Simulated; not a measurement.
# MgSe: the effect of functional

Crystal: MgSe.

```xyz
4
Lattice="4.2494 0.0000 0.0000 -2.1247 3.6801 0.0000 0.0000 0.0000 6.8619" Properties=species:S:1:pos:R:3 pbc="T T T"
Se    0.0000    2.4534    2.5848
Se    2.1247    1.2267    6.0157
Mg    0.0000    2.4534    6.8503
Mg    2.1247    1.2267    3.4194
```

The cell comes from a database or a generator and needn't be the stable form of this composition.

The cell isn't the ideal one: volume scaled by 1.02.

Alike in all runs:

| Quantity | Value |
| --- | --- |
| Program | unnamed code |
| Task | single point |
| Potentials or basis | all-electron LAPW, scalar-relativistic |
| Cutoff | 201 eV (chosen from the basis error) |
| Basis error allowed | 0.002 eV/atom |
| k mesh | 7 × 7 × 4 |
| Occupations | fermi-dirac, width 0.05 eV |
| Spin | no spin polarisation |

| functional | gap on the mesh (eV) | pressure (GPa) |
| --- | --- | --- |
| LDA | ? | ? |
| PBEsol | 2.44 | -1.1 |
| r2SCAN | 3.27 | -1.0 |

Problem. What does the run with functional LDA give?

Solution. gap on the mesh 2.31 eV; pressure -2.6 GPa.

Wall-clock times with 4 atoms in the input: LDA single point, 13 s; PBEsol single point, 14 s; r2SCAN single point, 16 s. They ran on 2 threads of Arm Neoverse V2. The times give a sense of scale, and aren't a controlled comparison. The hosts were shared with other jobs. The program was a development build.
